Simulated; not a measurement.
# CuO (Tenorite) (Cc): a series of runs, part 2 of 2

The steps go on from the part before.

## 3. Phonons, PBEsol

The input, input.yaml:

```yaml
crystal:
  lattice:
    - [2.34465, -1.7134, 0.0]
    - [2.34465, 1.7134, 0.0]
    - [-0.8605543552, 0.0, 5.0594363927]
  atoms:
    - { symbol: Cu, position: [0.4968, 0.0032, 0.5] }
    - { symbol: Cu, position: [0.0032, 0.4968, 0.0] }
    - { symbol: O, position: [0.4056, 0.5714, 0.7537] }
    - { symbol: O, position: [0.5714, 0.4056, 0.2537] }
kpoints:
  mp_grid: { grid: [10, 10, 5] }
scf:
  occupations: { method: fermi_dirac, width: 0.05 }
hamiltonian:
  xc: pbesol
  pseudopotentials: { kind: all_electron, lapw: { basis_error: 0.002 } }
output: {}
phonons:
  method: fd
  supercell: [1, 1, 1]
```

Potentials or basis: all-electron LAPW, scalar-relativistic.

Command:

```console
dft run input.yaml --threads 2 --pin off --max-ram 8192MiB --backend cpu --events-out ev --progress --plain --runs-dir out
```

The log of the run:

```text
Warning: RAYON_NUM_THREADS=2 ignored (pool sized by the plan → 2); use --threads N
LAPW: plane waves up to 10.928 Å⁻¹, error target 2.0e-3 eV per atom; small_component_spin mean_spin; O in spheres of 0.825 Å, 8 of its electrons in bands, Dirac shells []; Cu in spheres of 1.025 Å, 19 of its electrons in bands, Dirac shells [] (how accurate: hamiltonian.pseudopotentials.lapw.basis_error, Limitations)
Engine: dft, x86_64-unknown-linux-gnu
Pseudopotentials: kind: all_electron
Pseudopotential: Cu, LAPW, valence charge 19, lapw/all_electron/scalar/gaussian/Cu, Koelling and Harmon's equation, gaussian nucleus
Pseudopotential: O, LAPW, valence charge 8, lapw/all_electron/scalar/gaussian/O, Koelling and Harmon's equation, gaussian nucleus
Functional definition: PBEsol
  exchange = pbesol_x
  correlation = pbesol_c
Crystal: 4 atoms, lattice volume = 40.651 Å³
Basis set: ecut = 455.00970031300403 eV, 877 PW (Γ), exchange–correlation at level 2
Bands: 33, of which v1, the nominal top of the filled ones, is band 27 counted from 1 (26 counted from 0)
Symmetry: 2 space group operations
k-points: 141 of 500 (time reversal used)
Non-local potential: Cu, projectors of the file, none
Non-local potential: O, projectors of the file, none
Initial density: superposition of atomic densities (chi_scale 0.1, normalization cell, long waves kept (reshape's long-wave potential 0.00 eV rms))
Initial wavefunctions: plane waves of lowest kinetic energy (no species holds an atomic orbital)
Functional: x = pbesol(κ = 0.804, μ = 0.12345679012345678), c = pbesol(β = 0.046)
iter 1 solved again at ethr=2.40e-2 eV; its pass at ethr=1.00e-1 eV (dr2=1.30e1 eV) is discarded
SCF iter   1: F=—  HF=-94082.499565 eV  |F-HF|=—  |Δ(HF+E_count)|=         —  Δρ=1.69e-1  dr2=1.30e1  ethr=2.40e-2  ⟨swp⟩=2.0  Hψ=29499  notcnv=0
preconditioner: auto → Kerker (q_TF=auto, 2.861 Å⁻¹)  [metal: Δε(μ)=0.005 eV  Ē_g=11.822 eV  σ=0.050 eV  W_gap=0.03  n_scr=20 (ndim 8)  ℏωp=34.0 eV  f_vac=0.000  D(μ)=4.08/eV (n_scr^D=48)]
SCF iter   2: F=—  HF=-94082.779985 eV  |F-HF|=—  |Δ(HF+E_count)|=   2.80e-1  Δρ=9.19e-2  dr2=2.88e0  ethr=2.40e-2  ⟨swp⟩=2.8  Hψ=14206  notcnv=0
SCF iter   3: F=—  HF=-94076.730831 eV  |F-HF|=—  |Δ(HF+E_count)|=    6.05e0  Δρ=3.29e-2  dr2=5.70e-1  ethr=5.34e-3  ⟨swp⟩=3.0  Hψ=15056  notcnv=0
SCF iter   4: F=—  HF=-94076.557563 eV  |F-HF|=—  |Δ(HF+E_count)|=         —  Δρ=1.50e-2  dr2=1.23e-1  ethr=1.06e-3  ⟨swp⟩=2.0  Hψ=14241  notcnv=0
the basis was enlarged: its passes take 430.0 KiB over the memory plan, 2 of 2 planned eigensolver slots
iter 5 solved again at ethr=1.00e-5 eV; its pass at ethr=2.28e-4 eV (dr2=5.41e-3 eV) is discarded
SCF iter   5: F=—  HF=-94076.534154 eV  |F-HF|=—  |Δ(HF+E_count)|=   2.34e-2  Δρ=4.43e-3  dr2=5.41e-3  ethr=1.00e-5  ⟨swp⟩=2.0  Hψ=23743  notcnv=0
SCF iter   6: F=—  HF=-94076.532154 eV  |F-HF|=—  |Δ(HF+E_count)|=   2.00e-3  Δρ=1.64e-3  dr2=6.83e-4  ethr=1.00e-5  ⟨swp⟩=2.0  Hψ=13482  notcnv=0
SCF iter   7: F=—  HF=-94076.532111 eV  |F-HF|=—  |Δ(HF+E_count)|=   4.29e-5  Δρ=5.31e-4  dr2=1.42e-4  ethr=1.26e-6  ⟨swp⟩=2.0  Hψ=13483  notcnv=0
SCF iter   8: F=—  HF=-94076.532104 eV  |F-HF|=—  |Δ(HF+E_count)|=   6.85e-6  Δρ=1.66e-4  dr2=1.26e-5  ethr=2.63e-7  ⟨swp⟩=2.0  Hψ=13483  notcnv=0
SCF iter   9: F=—  HF=-94076.532103 eV  |F-HF|=—  |Δ(HF+E_count)|=   6.70e-7  Δρ=5.47e-5  dr2=1.34e-6  ethr=2.33e-8  ⟨swp⟩=2.0  Hψ=13484  notcnv=0
SCF iter  10: F=—  HF=-94076.532103 eV  |F-HF|=—  |Δ(HF+E_count)|=   2.36e-7  Δρ=1.23e-5  dr2=6.13e-8  ethr=2.48e-9  ⟨swp⟩=2.0  Hψ=13483  notcnv=0
[... 174 lines left out ...]
SCF iter   4: F=—  HF=-94076.533816 eV  |F-HF|=—  |Δ(HF+E_count)|=   2.87e-5  Δρ=2.19e-4  dr2=4.29e-5  ethr=1.59e-7  ⟨swp⟩=2.2  Hψ=24146  notcnv=0
SCF iter   5: F=—  HF=-94076.533809 eV  |F-HF|=—  |Δ(HF+E_count)|=   6.68e-6  Δρ=1.18e-4  dr2=1.55e-5  ethr=7.94e-8  ⟨swp⟩=2.0  Hψ=24099  notcnv=0
SCF iter   6: F=—  HF=-94076.533806 eV  |F-HF|=—  |Δ(HF+E_count)|=   3.02e-6  Δρ=4.08e-5  dr2=1.00e-6  ethr=2.87e-8  ⟨swp⟩=2.0  Hψ=24099  notcnv=0
SCF iter   7: F=—  HF=-94076.533806 eV  |F-HF|=—  |Δ(HF+E_count)|=   2.00e-7  Δρ=3.10e-5  dr2=4.14e-7  ethr=1.85e-9  ⟨swp⟩=2.0  Hψ=24099  notcnv=0
SCF iter   8: F=—  HF=-94076.533806 eV  |F-HF|=—  |Δ(HF+E_count)|=   7.31e-8  Δρ=1.61e-5  dr2=1.30e-7  ethr=7.67e-10  ⟨swp⟩=2.0  Hψ=24099  notcnv=0
SCF iter   9: F=—  HF=-94076.533806 eV  |F-HF|=—  |Δ(HF+E_count)|=   1.66e-9  Δρ=8.81e-6  dr2=1.06e-7  ethr=2.41e-10  ⟨swp⟩=2.0  Hψ=24099  notcnv=0
SCF iter  10: F=—  HF=-94076.533806 eV  |F-HF|=—  |Δ(HF+E_count)|=   6.59e-9  Δρ=1.05e-5  dr2=1.44e-7  ethr=1.96e-10  ⟨swp⟩=2.0  Hψ=24099  notcnv=0
SCF iter  11: F=—  HF=-94076.533806 eV  |F-HF|=—  |Δ(HF+E_count)|=   1.71e-8  Δρ=4.24e-6  dr2=1.21e-8  ethr=1.96e-10  ⟨swp⟩=2.0  Hψ=24099  notcnv=0
SCF iter  12: F=—  HF=-94076.533806 eV  |F-HF|=—  |Δ(HF+E_count)|=   2.07e-9  Δρ=1.45e-6  dr2=1.08e-9  ethr=2.24e-11  ⟨swp⟩=2.0  Hψ=24099  notcnv=0
SCF iter  13: F=-94076.533806 eV  HF=-94076.533806 eV  |F-HF|=2.91e-11  |Δ(HF+E_count)|=  3.49e-10  Δρ=3.54e-7  dr2=7.90e-11  ethr=1.05e-11 (applied; sched 2.00e-12)  ⟨swp⟩=2.0  Hψ=24099  notcnv=0
SCF 13 converged in 13 iterations: F = -94076.533806 eV  dr2 = 7.90e-11
SCF converged after 13 iterations
Free energy (F): -94076.532103 eV
Harris-Foulkes:  -94076.532103 eV  (|F-HF|=2.91e-11)
Internal energy: -94076.512973 eV  (E = F + TS)
E sigma→0 (E₀):  -94076.522538 eV
Entropy (-TS):   -0.019130 eV (-4.782 meV/atom)
Fermi energy:    11.969374 eV
--- Per-component energies (eV) ---
  E_band       = -2836.360479
  E_kinetic    = 95602.768332
  E_xc         = -4055.164499
  E_electrostatic = -185624.116806  (all electrons and nuclei)
  E_smearing   = -0.019130  (= −TS)
  E_closure    = -0.000000  (closes the sum)
  E_atoms      = -94055.158867  (free atoms, spherical and without spin; not in F)
  Σ components = -94076.532103   (vs F -94076.532103, Δ=0.00e0)
  Basis errors (estimates in eV, not in F): energy 8.6e-4 per atom: plane waves 8.0e-4 (4.8e-4 summed), levels above the bands 1.9e-107, relativity 1.6e-7, radial functions 6.1e-5, core shells 2.8e-8; eigenvalues (radial functions only) 7.8e-6; not estimated: angular momenta, meshes, grids; target (lapw.basis_error) 2.0e-3; muffin-tin radii O 0.825 Å, Cu 1.025 Å
--- Forces (eV/Å), atoms counted from 1 ---
  atom   1  Cu    -0.59896911    -0.32062721     0.22842325
  atom   2  Cu    -0.59896911     0.32062721     0.22842325
  atom   3  O      0.59896945    -0.40208183    -0.22842300
  atom   4  O      0.59896945     0.40208183    -0.22842300
  max |Σ_I F_I| component: 6.73e-7 eV/Å
--- Band table (eV; the first three rows and the last of 141) ---
  k-point 0: bands = ["-492.9627", "-492.9627", "-100.2868", "-100.2861", "-57.9610", "-57.9608", "-57.9351", "-57.9259", "-57.5537", "-57.5532", "-7.9188", "-6.5668", "3.7299", "6.3811", "6.7465", "8.5679", "8.6469", "8.7223", "8.9050", "9.2006", "9.2799", "9.4528", "9.6548", "9.7675", "9.8456", "10.3458", "12.1884", "12.8937", "13.5805", "17.8270", "20.0169", "25.1370", "27.4318"]
  k-point 1: bands = ["-492.9627", "-492.9627", "-100.2867", "-100.2862", "-57.9610", "-57.9608", "-57.9342", "-57.9268", "-57.5536", "-57.5532", "-7.8100", "-6.7226", "4.1093", "6.4657", "6.7659", "7.9373", "8.3314", "8.4001", "8.9834", "9.1488", "9.4536", "9.5174", "9.7139", "9.8998", "10.1367", "10.2435", "12.1561", "12.7451", "14.1173", "17.2956", "20.8296", "25.1710", "26.9258"]
  k-point 2: bands = ["-492.9627", "-492.9627", "-100.2866", "-100.2863", "-57.9609", "-57.9608", "-57.9319", "-57.9291", "-57.5535", "-57.5534", "-7.5089", "-7.0973", "5.1269", "6.4345", "6.6853", "6.9491", "7.9199", "7.9646", "9.1534", "9.2395", "9.5542", "9.5913", "9.6761", "9.8775", "10.3832", "10.5017", "12.1230", "12.3872", "15.2195", "16.3313", "22.5135", "24.4320", "25.9404"]
  k-point 140: bands = ["-492.9627", "-492.9627", "-100.2851", "-100.2850", "-57.9748", "-57.9736", "-57.9304", "-57.9286", "-57.5622", "-57.5613", "-6.4969", "-6.3866", "5.0617", "5.5641", "6.2651", "6.3378", "6.7600", "7.1513", "9.1255", "9.4198", "9.7376", "9.7597", "10.2428", "10.2528", "10.6416", "10.7338", "11.2841", "11.9284", "16.4791", "17.6400", "20.4813", "21.1751", "24.5461"]
--- Phonons: 12 displaced members + reference (amplitude 0.01 Å, Σ member SCF iterations 135) ---
  symmetry images taken by strict's conditions (phonons.symmetry_images: auto; settled by no image being taken that strict refuses)
  ASR residual: 1.630e-3 → 0.000e0 eV/Å²; symmetrization residual: 8.599e-4 eV/Å²
  largest component of a force at the reference: 6.0e-1 eV/Å
  ASR residual per site (eV/Å²): 1.10e-3 1.10e-3 1.63e-3 1.63e-3
  Γ frequencies (cm⁻¹): 0.00 0.00 0.00 139.71 152.70 253.46 270.47 322.27 375.87 443.33 493.68 493.75
  density of states and harmonic sums: on the 22×22×12 q-mesh, interpolated from the force constants of a 1×1×1 supercell (no non-analytic term)
  largest difference from the sums on the solved wave vectors: F 7.42e-1 eV, S 9.79e-4 and C_V 2.37e-4 eV/K
  zero-point energy: 0.188664 eV/cell   skipped modes (ω ≤ 0): 399, of them read as no rigid motion or as one in doubt: 396 (2.495e-1 modes/cell left out, lowest 0.00 cm⁻¹)   left out of the sums: 2.08e-2 of the cell's modes: C_V's classical limit lies that fraction below 3 k_B per atom; for a crystal, a wire or a layer, F and S can be off by more, and a phonons.interpolated_qmesh denser along its periods is the remedy for the sampling
```

phdos.tsv:

```text
# omega_inv_cm	omega_thz	g_bin_mean(omega)[modes/inv_cm]
# format = dft-phdos/2
# interpolated_qmesh = 22 22 12
# force_constants_supercell = 1 1 1
# lo_to_splitting: not included (the non-analytic LO-TO correction is not applied to the interpolated dynamical matrix; polar crystals: no LO-TO splitting at GAMMA, and LO and other optical branches, acoustic branches and sound speeds, and with them the density of states and the thermodynamics, can be off between the wave vectors that the force constants were sampled on, most near GAMMA; a larger extent of the force constants narrows that region and is not shown to mend the acoustic slopes)
# g_bin_mean(omega): the modes in a bin one row spacing wide, centred on omega, divided by that spacing. A flat band (one whose frequency is the same at every q-point) is counted whole in the row whose bin holds it (on the edge of two bins, in the lower row). The modes of the run's own cell are the sum of g_bin_mean times the row spacing in inv_cm (a plain sum, not the trapezoid rule); for a one-atom cell on a GAMMA-only q-mesh every row is zero, so that sum is 0, not 3
0.000000	0.000000	2.988542e-2
0.987490	0.029604	5.977084e-2
1.974981	0.059208	5.977084e-2
2.962471	0.088813	5.977084e-2
3.949961	0.118417	5.977084e-2
4.937451	0.148021	4.901728e-2
[... 493 lines left out ...]
492.757653	14.772503	9.512507e-1
493.745143	14.802107	1.074086e0
```

Run time: 24 min. Hardware: 2 threads of AMD EPYC 7R43 (Zen 3), shared host; peak memory 1.3 GiB.

What came out:

```
Free energy                   : -94076.5321 eV
Largest force                 : 0.757 eV/Å
Band gap on the k mesh        : none (metal or under the smearing width)
Highest phonon frequency at Γ : 494 cm⁻¹
```

Forces in eV/Å, atoms in the order of the input:
```
Cu  -0.599 -0.321  0.228
Cu  -0.599  0.321  0.228
O    0.599 -0.402 -0.228
O    0.599  0.402 -0.228
```

Levels at points of the mesh, in eV from the Fermi level:
```csv
k point,band 25,band 26,band 27,band 28,band 29,band 30
"(0.00, 0.00, 0.00)",-2.12,-1.62,0.22,0.92,1.61,5.86
"(0.00, -0.50, 0.00)",-1.49,-1.39,-0.03,0.29,4.74,6.15
"(-0.50, -0.50, 0.00)",-1.66,-1.21,-0.64,1.07,3.20,6.90
```

Phonon frequencies in cm⁻¹ (negative: imaginary):
| q point | frequencies |
| --- | --- |
| (0.000, 0.000, 0.000) | 0 0 0 140 153 253 270 322 376 443 494 494 |

Caveat: a metal's response needs a denser mesh; the run has no spin polarisation; semilocal functionals often make such compounds metallic where correlation or magnetic order opens a gap, which also shifts bond lengths.
